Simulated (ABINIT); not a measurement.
Runs of ABINIT 10.8.3 (patched build) on LaTe. The structure is cubic, space group Fm-3m (No. 225). Conventional cell: a = 6.436 Å, b = 6.436 Å, c = 6.436 Å, α = 90.00°, β = 90.00°, γ = 90.00°. La (site symmetry m-3m) is surrounded by 6 Te at 3.22 Å. Around Te (site symmetry m-3m) lie 6 La at 3.22 Å. 

| task | level | potentials or basis | k mesh | cutoff (eV) | fine-grid cutoff | mesh quality | gap on the mesh (eV) | pressure (GPa) |
| --- | --- | --- | --- | --- | --- | --- | --- | --- |
| band structure | revPBE | JTH PAW PBE v2.0 | 7 × 7 × 7 | 544 | 1088.46 eV | not flagged | none | 2.5 |
| single point | LDA | JTH PAW LDA v2.0 | 9 × 9 × 9 | 680 | 1278.94 eV | not flagged | none | (a) |
| band structure | AM05 | JTH PAW PBE v2.0 | 7 × 7 × 7 | 544 | 1088.46 eV | not flagged | none | -0.9 |
| single point | r2SCAN | JTH PAW PBE v2.0 | 4 × 4 × 4 | 653 | 1251.72 eV | coarse | none | 1.7 |

Alike in all rows: no spin polarisation; cell as given; smearing fermi-dirac 0.05 eV.

Task: Fill in the values left out.

Result: (a) -2.6.

Caveats: some runs use coarse meshes; the PAW data sets were made with another functional, which shifts forces and pressure a little (some runs); spin-orbit coupling is left out, which moves the levels of the heavy elements (some runs).

A k mesh can miss the band edges, and the runs leave out spin-orbit coupling on La, Te.

A gap of «none» marks a metal or a gap under the smearing width.

Runs at the PBE level aren't shown here.

Wall time of the runs with 2 atoms in the input: r2SCAN single point, 43 s; LDA single point, 64 s; AM05 band structure, 98 s; revPBE band structure, 2.3 min. They ran on one thread of Arm Neoverse V1. Launch command: `abinit run.abi > log 2>&1`. The times give a sense of scale, and aren't a controlled comparison. The hosts were shared, so the times are rough.
